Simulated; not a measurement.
**A run on Ni₃Ge that went wrong**

The input below was meant for crystalline Ni₃Ge, with r2SCAN, plane waves and PAW.

```yaml
crystal:
  lattice:
    - [3.5303341067, 0.0, 0.0]
    - [0.0, 3.5303341067, 0.0]
    - [0.0, 0.0, 3.5303341067]
  atoms:
    - { symbol: Ni, position: [0.5, 0.0, 0.5] }
    - { symbol: Ni, position: [0.0, 0.5, 0.5] }
    - { symbol: Ni, position: [0.5, 0.5, 0.0] }
    - { symbol: Ge, position: [0.0, 0.0, 0.0] }
basis:
  ecutwfc: 90
kpoints:
  mp_grid: { grid: [12, 12, 12] }
hamiltonian:
  xc: r2scan
scf:
  occupations: { method: gaussian, width: 0.1 }
  max_iter: 76
output:
  forces: true
  stress: true
  eigenvalues: true
```

Command:

```bash
dft run input.yaml --threads 1 --pin off --max-ram 2560MiB --backend cpu --events-out ev --progress --plain --runs-dir out
```

The program printed (HF is the Harris–Foulkes energy, dr2 the density residual in eV):

```text
Pseudopotential: Ge, paw, valence charge 14, recommended cutoff 500 eV (meta_gga)
Crystal: 4 atoms, lattice volume = 43.999 Å³
Basis set: ecut = 90 eV, 81 PW (Γ), exchange–correlation on 48×48×48 points (64 copies of the dense FFT grid, shifted against one another)
Bands: 41, of which v1, the nominal top of the filled ones, is band 34 counted from 1 (33 counted from 0)
Symmetry: 48 space group operations
Space group: Pm-3m (ITA 221), of the structure as read, at distance tolerance 3.5e-5 Å
k-points: 84 of 1728
PAW frozen core: Ni, regenerated for the run's functional (the file was generated under x = pbe(κ = 0.804, μ = 0.2195), c = pbe(β = 0.0667))
PAW frozen core: Ge, regenerated for the run's functional (the file was generated under x = pbe(κ = 0.804, μ = 0.2195), c = pbe(β = 0.0667))
Initial density: superposition of atomic densities, corrected by the library's trained network
SCF iter   1: HF=-20812.541031 eV  Δρ=2.87e0  dr2=2.05e3  dr2_τ=2.67e1
SCF iter   2: HF=-19381.527151 eV  Δρ=5.05e-1  dr2=1.65e2  dr2_τ=6.49e0
SCF iter   3: HF=-19316.540896 eV  Δρ=2.66e-1  dr2=2.60e1  dr2_τ=2.83e0
SCF iter   4: HF=-19307.451819 eV  Δρ=8.62e-2  dr2=6.50e0  dr2_τ=6.19e-2
   ...
SCF iter   8: HF=-19305.217402 eV  Δρ=8.69e-5  dr2=5.34e-6  dr2_τ=1.90e-7
SCF iter   9: HF=-19305.217402 eV  Δρ=9.49e-6  dr2=7.12e-8  dr2_τ=3.46e-10
SCF iter  10: F=-19305.217402 eV  HF=-19305.217402 eV  Δρ=1.05e-6  dr2=6.92e-10  dr2_τ=1.15e-11
SCF 1 converged in 10 iterations: F = -19305.217402 eV  dr2 = 6.92e-10
SCF converged after 10 iterations
Free energy (F): -19305.217402 eV
E sigma→0 (E₀):  -19305.211623 eV
Entropy (-TS):   -0.011558 eV (-2.889 meV/atom)
Fermi energy:    31.176591 eV
--- Forces (eV/Å), atoms counted from 1 ---
  atom   1  Ni     0.00000000    -0.00000000    -0.00000000
  atom   2  Ni     0.00000000     0.00000000     0.00000000
  atom   3  Ni    -0.00000000    -0.00000000     0.00000000
  atom   4  Ge    -0.00000000     0.00000000     0.00000000
--- Stress (GPa, compression-positive) ---
    -1742.402485      -0.000000       0.000000
       -0.000000   -1742.402485       0.000000
        0.000000       0.000000   -1742.402485
  P = ⅓ Tr σ = -1742.4025 GPa (-17424.025 kbar)
```

Task: Which fault does the input hold?
A. A smearing that washes the moments out
B. A cutoff far under the potentials' need
C. A key that the program doesn't know
D. Lattice vectors converted from bohr twice
E. One k-point for a metal

Result: B. The plane waves can't represent the pseudo-wavefunctions. The cure is the recommended cutoff.

Fix (which also takes the iteration limit of the reference run):

```diff
 basis:
-  ecutwfc: 90
+  ecutwfc: 500
 scf:
-  max_iter: 76
```

Result of the mended run: a pressure of 0.42 GPa, no gap. The faulty run's energy lay 634 eV per atom higher.

The mended run took 12 s on 1 thread of Intel(R) Xeon(R) 6975P-C (Granite Rapids), on a shared host, peak memory 0.53 GiB.